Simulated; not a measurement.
## Perturbing LiInSi2O6

Base: a structure deposited in the COD, ions relaxed with PBE at fixed cell.

```
Li In Si O
1.0
     4.90350   -4.52750    0.00000
     4.90350    4.52750    0.00000
    -1.88429    0.00000    5.04244
Li In Si O
2 2 4 12
Cartesian
  4.4324 -2.3311 1.2606
  3.4903 2.3311 3.7818
  4.4324 3.5366 1.2606
  3.4903 -3.5366 3.7818
  2.4456 0.7678 1.4113
  6.4193 0.7678 1.1099
  5.4772 -0.7678 3.6311
  1.5034 -0.7678 3.9325
  0.8981 0.7570 0.8324
  7.9667 0.7570 1.6888
  7.0246 -0.7570 4.2101
  -0.0440 -0.7570 3.3536
  2.9483 2.2106 1.9043
  5.9166 2.2106 0.6169
  4.9745 -2.2106 3.1382
  2.0061 -2.2106 4.4255
  3.4190 0.2351 0.1948
  5.4458 0.2351 2.3264
  4.5037 -0.2351 4.8476
  2.4769 -0.2351 2.7160
```

Atoms are numbered from 1 in the order listed; like atoms form one site, named after its first atom.

Method: Kohn–Sham DFT, PBE, plane waves and PAW, scalar-relativistic, 420 eV cutoff, Γ-centred 4×4×4 k-points, Fermi–Dirac smearing 0.02 eV.

Gradients in 10²¹ V/m²:

| site | atoms | V_zz base | η base | V_zz variant | η variant |
| --- | --- | --- | --- | --- | --- |
| Li | 1, 2 | -0.27 | 0.21 | -0.29 | 0.29 |
| In | 3, 4 | -3.60 | 0.41 | -5.36 | 0.90 |
| Si | 5, 6, 7, 8 | -2.61 | 0.48 | -2.72 | 0.33 |
| O9 | 9, 10, 11, 12 | -5.65 | 0.79 | -5.38 | 0.73 |
| O13 | 13, 14, 15, 16 | 7.13 | 0.36 | 6.23 | 0.52 |
| O17 | 17, 18, 19, 20 | 9.21 | 0.19 | 8.94 | 0.29 |

(1) Which change was made?
A. xy engineering shear strain of -1 %, ions relaxed
B. x and y compressed by 3 %, ions relaxed
C. atom 4 (In) moved by 0.05 Å along (0.000, 0.050, 0.000) Å
D. volume scaled by 0.98, ions relaxed

## Answers

(1) B. The largest change of V_zz is on In, from -3.60 to -5.36. In per cent, |V_zz| changes by +49 on In, +4 on Si, -13 to -3 on O (all sites that start above 0.5). Where |V_zz| stays above 0.1, η moves most on In, from 0.41 to 0.90.

Without spin–orbit coupling (the program notes it for In) the gradients can shift by some per cent, and by up to a factor of two, as the program warns. With these PAW files V_zz is typically within 2 to 3 % of all-electron values, but misses above 10 % occur on Li.
For the base: At this cell the principal stresses reach 5 GPa in size with PBE, which can matter for small gradients.
For the variant: At this changed cell the PBE pressure is 12 GPa.

Timing: 5 timed runs behind this (inputs of 20 atoms) took 15 to 88 s of wall time each (median 46 s), on 4 threads of Intel Xeon Platinum 8259CL (Skylake/Cascade Lake). Launch command: `dft run input.yaml --threads 4 --pin off --max-ram 8192MiB --backend cpu --events-out ev --progress --plain --runs-dir out`. The hosts were shared, and the program was a development build.
